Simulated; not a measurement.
MgO: predicting SCF behaviour

We look at MgO: a measured crystal structure (space group Fm-3m), with 2 atoms per cell. Source: COD entry 9006796; it may be a high-temperature, high-pressure or metastable form.

```
Mg O
1.0
     0.00000    2.10665    2.10665
     2.10665    0.00000    2.10665
     2.10665    2.10665    0.00000
Mg O
1 1
Direct
  0.00000 0.00000 0.00000
  0.50000 0.50000 0.50000
```

Numbers behind element symbols give the atom's place in this list.

These are results of a development build ahead of 0.2.0, DFT, PBE, PAW, plane waves, scalar-relativistic, not measurements.

| Item | Value |
| --- | --- |
| Plane-wave cutoff | 420 eV |
| k-point mesh | 10×10×10 (Γ-centred) |
| Occupations | Gaussian smearing, 0.1 eV |
| Valence electrons | 16 |
| Spin | off |

The starting density is a sum of atomic densities corrected by a trained network, so it is already close to self-consistency.

Gaps of semilocal functionals run low against measured ones.

Default run: converged in 6 iterations, with a gap of 4.73 eV on the k-mesh. The search for lower states is off, and runs that name a mixer don't switch to direct minimisation.

(1) What happens with cold smearing, width 1.2 eV (limit 70 iterations)?

(2) Change to tetrahedron occupations (limit 70 iterations). Does it converge, and to what?

(3) Change to linear mixing, β 0.3, no preconditioner (limit 70 iterations). Does it converge, and to what?

(4) Rank these settings by the iterations they needed, fewest first.
A. linear mixing, β 0.3, no preconditioner
B. Anderson, β 0.8, history 2, no preconditioner
C. Broyden, β 0.7, history 8, no preconditioner
D. linear mixing, β 0.2, no preconditioner

Results:

(1) Converged in 7 iterations: free energy unchanged, zero-width estimate unchanged, the program narrowed the width to 0.71 eV on its way.

(2) Converged in 5 iterations: free energy unchanged, zero-width estimate unchanged.

(3) Converged in 8 iterations: the same free energy.

(4) C (5), B (6), A (8), D (11).

Cost: 7 timed runs behind this (inputs of 2 atoms) took 0.45 to 0.54 s of wall time each (median 0.48 s), on 2 threads of Arm Neoverse V2. Launch command: `dft run input.yaml --threads 2 --pin off --max-ram 5120MiB --backend cpu --events-out ev --progress --plain --runs-dir out`. The hosts were shared with other jobs.
